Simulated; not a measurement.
# InTe under changes of volume

One of the cells (29.218 Å³/atom); the others are scaled copies at fixed shape and fractional positions:

```
CELL_PARAMETERS angstrom
0.00000 3.08000 3.08000
3.08000 0.00000 3.08000
3.08000 3.08000 0.00000
ATOMIC_POSITIONS crystal
Te 0.50000 0.50000 0.50000
In 0.00000 0.00000 0.00000
```

```yaml
Program: an electronic-structure code
Functional: PBEsol
Potentials_or_basis: all-electron LAPW, scalar-relativistic
Cutoff: 199 eV (chosen from the basis error)
Basis_error_allowed: 0.001 eV/atom
k_mesh: 8 × 8 × 8
Occupations: fermi-dirac, width 0.05 eV
Spin: no spin polarisation
```

```csv
volume (Å³/atom),energy over the lowest point (meV/atom),pressure (GPa)
27.465,19.65,3.7
28.049,8.73,2.4
28.634,2.38,1.2
29.218,0.00,0.2
29.802,?,?
30.387,5.44,-1.6
30.971,12.55,-2.3
```

Question: What does the run at 29.802 Å³/atom give?

Answer: Energy over the lowest point 1.14 meV/atom; pressure -0.8 GPa.

Worked out: A Birch-Murnaghan fit of order 3 (a polynomial in V^(-2/3)) to the other rows has its minimum at 29.31 Å³/atom with B0 = V·E''(V) = 48 GPa and B' = 5.0. It gives 1.15 meV/atom at 29.802 Å³/atom, against the run's 1.14, and -dE/dV = -0.8 GPa, against -0.8.

Energies are extrapolated to zero smearing.

Cost: 7 timed runs behind this (PBEsol single point; inputs of 2 atoms) took 6.4 to 7.2 s of wall time each (median 6.7 s), on one thread of Arm Neoverse V2. Launch command: `dft run input.yaml --threads 1 --pin off --max-ram 3072MiB --backend cpu --events-out ev --progress --plain --runs-dir out`. The hosts were shared with other jobs. The program was a development build.
